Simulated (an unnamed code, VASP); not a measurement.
**MgSb: VASP beside the unnamed code**

```
Sb Mg
1.0
     3.76887    0.00000    0.00000
    -1.88443    3.26393    0.00000
     0.00000    0.00000    4.42313
Sb Mg
1 1
Direct
  0.66667 0.33333 0.50000
  0.00000 0.00000 0.00000
```

Change from the starting cell: volume scaled by 1.06.

Alike in both runs: task single point; functional PBE; k mesh 8 × 8 × 6; occupations fermi-dirac, width 0.05 eV; no spin polarisation.

|  | VASP | unnamed code |
| --- | --- | --- |
| version | VASP 6.6.1 | unnamed code |
| potentials or method | VASP PAW PBE potentials, release 64 (Sb, Mg) | unnamed-code PAW |
| plane-wave cutoff (eV) | 520 | 420 |
| valence electrons in the cell | 7 | 25 |

|  | VASP | unnamed code | unnamed code less VASP |
| --- | --- | --- | --- |
| gap on the k mesh at the Fermi level (eV) | none | none | - |
| pressure (GPa) | -2.6 | -2.5 | +0.04 |
| largest component of the traceless stress (GPa) | 0.59 | 0.60 | +0.006 |

A gap of «none» marks a metal or a gap that the smearing closes. The two sets of potentials don't hold the same shells in valence.

The runs have no spin-orbit coupling, so splittings on Sb are missing.

Cost of the runs:

|  | VASP | unnamed code |
| --- | --- | --- |
| wall time | not given | 1.8 s |
| run on | 1 core | 2 threads |
| processor | AMD EPYC 9R45 (Zen 5) | Arm Neoverse V1 |
| launch command | `mpirun -np 1 vasp_std > vasp.out` | `dft run input.yaml --threads 2 --pin off --max-ram 5120MiB --backend cpu --events-out ev --progress --plain --runs-dir out` |

Each run was timed once on a host shared with other jobs, which can slow it. A run may also have computed things that aren't shown. The unnamed code was a development build. These times show the scale of the cost.
